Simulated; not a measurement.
A run of the program is set up as follows.

input.yaml

```yaml
crystal:
  lattice:
    - [-1.866399, 1.866399, 5.966931]
    - [1.866399, -1.866399, 5.966931]
    - [1.866399, 1.866399, -5.966931]
  atoms:
    - { symbol: Cu, position: [0.0, 0.0, 0.0] }
    - { symbol: F, position: [0.0, 0.5, 0.5] }
    - { symbol: F, position: [0.5, 0.0, 0.5] }
kpoints:
  mp_grid: { grid: [10, 10, 10] }
  band_path:
    path:
      - [0.0, 0.0, 0.0]
      - [-0.5, 0.5, 0.0]
      - [-0.5, 0.5, -0.0489189311]
      - [-0.2744594655, 0.2744594655, -0.2744594655]
      - [0.0, 0.0, 0.0]
      - [0.5, 0.5, -0.5]
      - [0.2744594655, 0.7255405345, -0.7255405345]
      - [0.0, 0.5, -0.5]
    npoints: 10
scf:
  occupations: { method: fermi_dirac, width: 0.05 }
hamiltonian:
  xc: pbesol
  pseudopotentials: { kind: all_electron, lapw: { basis_error: 0.002 } }
output:
  forces: true
  stress: true
  eigenvalues: true
```

Potentials or basis: all-electron LAPW, scalar-relativistic.

Launch:

```sh
$ dft run input.yaml --threads 2 --pin off --max-ram 8192MiB --backend cpu --events-out ev --progress --plain --runs-dir out
```

Question: What does it give for the band gap along the path?

Answer: None (metal or under the smearing width).

Question: Predict the pressure.

Answer: -1.2 GPa.

Levels at the corners of the path, in eV from the Fermi level:
```
point  band 15  band 16  band 17  band 18  band 19  band 20  band 21  band 22  band 23
    Γ    -1.94    -1.58    -1.58    -1.45    -1.39     3.72     7.64     8.22    12.51
    X    -1.10    -0.57    -0.52    -0.52     1.73     7.62     8.83     9.72    10.94
    Y    -1.10    -0.59    -0.55    -0.54     1.66     7.56     8.69     9.79    10.60
    S    -1.57    -1.37    -0.75    -0.55    -0.20     6.87     6.91     8.46    10.02
    Γ    -1.94    -1.58    -1.58    -1.45    -1.39     3.72     7.64     8.22    12.51
    Z    -1.94    -1.58    -1.58    -1.45    -1.38     4.42     5.41    11.34    12.04
   S1    -1.57    -1.37    -0.75    -0.55    -0.20     6.87     6.91     8.46    10.02
    N    -1.57    -1.37    -0.74    -0.53    -0.19     6.76     7.11     8.88     9.37
```

Caveat: an odd number of electrons without spin polarisation forces a metal; a magnetic or distorted state may lie lower; the run has no spin polarisation; semilocal functionals often make such compounds metallic where correlation or magnetic order opens a gap, which also shifts bond lengths.

The PBEsol band structure behind this (3 atoms in its input) took 50 s (wall time) on 2 threads of Arm Neoverse V2, with a peak memory of 1.1 GiB. The host was shared with other jobs. The program was a development build.
